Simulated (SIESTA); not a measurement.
Runs of SIESTA 5.4.2 on Sn2Pt. Symmetry: Fm-3m, No. 225, cubic system. Conventional cell: a = 6.425 Å, b = 6.425 Å, c = 6.425 Å, α = 90.00°, β = 90.00°, γ = 90.00°. Pt (site symmetry m-3m) has 8 Sn at 2.78 Å as nearest neighbours. Sn (site symmetry -43m) is surrounded by 4 Pt at 2.78 Å. 

```tsv
level	potentials or basis	optimiser	force tolerance	gap on the mesh (eV)	pressure (GPa)	relaxed volume (Å³/atom)
PBE	unnamed-code NC with PseudoDojo 0.4 standard (PBE files), DZP (energy shift 0.003 Ry; two zetas on semicore shells)	CG	0.02 eV/Å	none	-0.1	(b)
PBE	PseudoDojo 0.5 standard (PBE files), DZP (energy shift 0.003 Ry; two zetas on semicore shells)	CG	0.02 eV/Å	none	-0.1	23.77
PBE	PseudoDojo 0.4 stringent (PBE files), DZP (energy shift 0.003 Ry; two zetas on semicore shells)	CG	0.02 eV/Å	none	-0.1	22.47
PBE	PseudoDojo 0.4 standard (PBE files), DZP (energy shift 0.003 Ry; two zetas on semicore shells)	CG	0.02 eV/Å	none	-0.1	23.77
PBE	SPMS 1.0 (PBE files) or PseudoDojo by element, DZP (energy shift 0.003 Ry; two zetas on semicore shells)	CG	0.02 eV/Å	none	-0.1	24.04
PBEsol	PseudoDojo 0.4 standard (PBEsol files), DZP (energy shift 0.003 Ry; two zetas on semicore shells)	-	0.01 eV/Å	none	0.0	(a)
PBE	SG15 1.2 (PBE files) or PseudoDojo by element, DZP (energy shift 0.003 Ry; two zetas on semicore shells)	CG	0.02 eV/Å	none	0.0	23.74
```

Alike in all rows: task relaxation of cell and atoms; no spin polarisation; cell relaxed; k mesh 5 × 5 × 5; smearing fermi-dirac 0.05 eV; grid cutoff 800 Ry; energy shift 0.003 Ry.

Question: Estimate the missing entries.

Answer: (a) 22.70; (b) 23.80.

Caveats: the basis of atomic orbitals isn't converged, which shifts pressures, moduli and gaps; short orbitals over semicore shells can move pressures by several GPa (some runs); the valence orbitals were made in a potential fitted to the semicore shell under them, which widens gaps by tenths of an eV or more (some runs).

A k mesh can miss the band edges, and the runs leave out spin-orbit coupling on Pt, Sn.

A gap of «none» marks a metal or a gap under the smearing width.

The runs don't all hold the same shells in valence.

Wall time of the runs with 3 atoms in the input: PBEsol cell relaxation, 2.7 min on one thread of AMD EPYC 9R45 (Zen 5); PBE cell relaxation (6 runs), 2.7 to 5.3 min each on one thread of Arm Neoverse V2. Launch command of the longest: `siesta Sn2Pt.fdf > Sn2Pt.out 2>&1`. Each time covers all that its run computed. The hosts were shared with other jobs, which can slow a run.
